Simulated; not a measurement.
# AlGaAs2: moving Al off its site

AlGaAs2, R3m, a = 4.011 Å, c = 19.638 Å (as given, not relaxed at this level: 0.1 GPa, forces to 0.02 eV/Å). The structure is a Materials Project entry; whether it is the stable form wasn't checked. The program: r2SCAN, PAW, 500 eV, Γ-centred 12×12×12 mesh on 4 atoms, Gaussian smearing 0.05 eV; no spin polarisation.

```
Al Ga As
1.0
     2.00566    1.15797    6.54588
    -2.00566    1.15797    6.54588
     0.00000   -2.31594    6.54588
Al Ga As
1 1 2
Cartesian
  0.0000 0.0000 19.6329
  0.0000 0.0000 9.8213
  0.0000 0.0000 2.4516
  0.0000 0.0000 12.2788
```

Atom 1 (Al) moves by x along the unit vector (0.000, -0.944, -0.329), with its periodic images; all else is held. y is the free energy of the cell over the start, F the force along the path summed over the moved atoms.

```tsv
x (Å)	y (meV)	F (eV/Å)
-0.3000	?	?
-0.2250	196.3	1.53
-0.1500	94.8	1.16
-0.0750	25.9	0.66
0.0000	0.0	0.01
0.0750	29.1	-0.81
0.1500	126.8	-1.83
0.2250	308.9	-3.07
0.2625	437.4	-3.79
0.3000	594.4	-4.59
```

Problem. Fit y = c2 x² + c3 x³ + c4 x⁴ to the energies of the other rows, give the force constant, and predict energy and force of the missing row.

Solution. Least squares on the rows shown. y = 4834.9 x² + 4937.3 x³ + 3176.0 x⁴. The force constant is 2 c2 = 9.67 eV/Å² (for all images moving together, not for a lone atom). The force −dy/dx at the missing row is 1.91 eV/Å (computed 1.78). At x = -0.3000 the fit asked for gives 327.6 meV. The run gave 320.8 meV, so the fit is 6.8 meV too high, 1.1 % of the span of the series, against an rms of 0.5 meV on the fitted rows. The row lies outside the fitted range. With a term in x⁵ added, a fit to the same known rows predicts 318.4 meV, so most of the miss is curvature that the known rows already hold.

The displacement points straight along one of the Al–As bonds, so positive x compresses that bond and negative x stretches it. This explains the lopsided well: the cell energy rises by 594.4 meV at the compressed end but only 320.8 meV at the stretched end. Overlap repulsion grows steeply as Al and As are pushed together, whereas a stretched bond loses its restoring force gradually. Moving away from this As also shortens the other three Al–As bonds, but only slightly, since they lie at an oblique angle to the path. A tetrahedral site has no inversion centre, so a cubic term is allowed even in an ideal zinc-blende environment and needs no Al/Ga ordering to explain it.

The force stays restoring on both sides, so nothing suggests an off-centre minimum for Al along this line within the sampled range. The force constant describes the Al sublattice moving against a rigid Ga–As framework; it isn't by itself a phonon frequency, which also depends on how Ga and As take part in the mode.

Cost: 10 of the runs behind this (r2SCAN single point; inputs of 4 atoms) took 2 to 6.5 min of wall time each (median 2 min), on 1 to 2 threads of AMD EPYC (Zen 3) or Arm Neoverse V1. Launch command of the longest: `dft run input.yaml --threads 1 --pin off --max-ram 2560MiB --backend cpu --events-out ev --progress --plain --runs-dir out`. The hosts were shared, so the times are rough. The program was a development build.
